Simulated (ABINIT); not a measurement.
ZrIr, 2 atoms in the cell. Symmetry: Pm-3m, No. 221, cubic system. The conventional cell has a = 3.318 Å, b = 3.318 Å, c = 3.318 Å, α = 90.00°, β = 90.00°, γ = 90.00°. Ir (site symmetry m-3m) has 8 Zr at 2.87 Å as nearest neighbours. Zr (site symmetry m-3m) is surrounded by 8 Ir at 2.87 Å. 

| Property | Result |
| --- | --- |
| Program | ABINIT 10.8.3 (patched build) |
| Task | equation of state |
| Functional | PBE |
| Potentials or basis | JTH PAW PBE v2.0 |
| Cutoff | 463 eV |
| k mesh | 8 × 8 × 8 |
| Occupations | fermi-dirac, width 0.05 eV |
| Spin | no spin polarisation |
| Fine-grid cutoff | 925.187 eV |
| Exchange and correlation inside the PAW spheres | full angular mesh (pawxcdev 0, this build's default; the released program takes 1) |

Potentials or basis: JTH PAW PBE v2.0.

The run is started by

```console
$ abinit run.abi > log 2>&1
```

Hardware: 1 thread of Arm Neoverse V1 (shared host).

Q: Estimate the wall time of this run.

A: It took 2.6 min on 1 thread of Arm Neoverse V1 (shared host), peak memory 0.14 GiB. Counts: scf iterations 119, mpi ranks 1, k points 35, bands 18, plane waves 788.
